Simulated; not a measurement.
Br: the effect of functional

Br:

```
Br
1.0
     3.29459   -2.27514    0.00000
     3.29459    2.27514    0.00000
     0.00000    0.00000    8.52465
Br
4
Cartesian
  3.2946 0.6138 3.3255
  3.2946 1.6613 7.5878
  3.2946 -0.6138 5.1992
  3.2946 -1.6613 0.9369
```

The cell isn't the ideal one: volume scaled by 0.94.

Alike in all runs:

| Property | Result |
| --- | --- |
| Program | unnamed code |
| Task | single point |
| Potentials or basis | all-electron LAPW, scalar-relativistic |
| Cutoff | 338 eV (chosen from the basis error) |
| Basis error allowed | 0.002 eV/atom |
| k mesh | 7 × 7 × 3 |
| Occupations | fermi-dirac, width 0.05 eV |
| Spin | no spin polarisation |

One run gave: gap on the mesh 2.04 eV; pressure 2.1 GPa; largest force 1.50 eV/Å. Which functional did it use?
A. PBEsol
B. LDA
C. r2SCAN

A.

| functional | gap on the mesh (eV) | pressure (GPa) | largest force (eV/Å) |
| --- | --- | --- | --- |
| LDA | 1.95 | 0.6 | 1.45 |
| PBEsol | 2.04 | 2.1 | 1.50 |
| r2SCAN | 2.44 | 2.9 | 1.36 |

Caveats: an odd mesh through Γ misses points on the zone boundary, where band edges often lie; forces of over 1 eV/Å show positions far from the minimum, so gaps and moduli don't describe the material at rest.

Wall times with 4 atoms in the input: LDA single point, 31 s; PBEsol single point, 34 s; r2SCAN single point, 35 s. They ran on 2 threads of Arm Neoverse V2. This isn't a like-for-like benchmark. The hosts were shared, so the times are rough. The program was a development build.
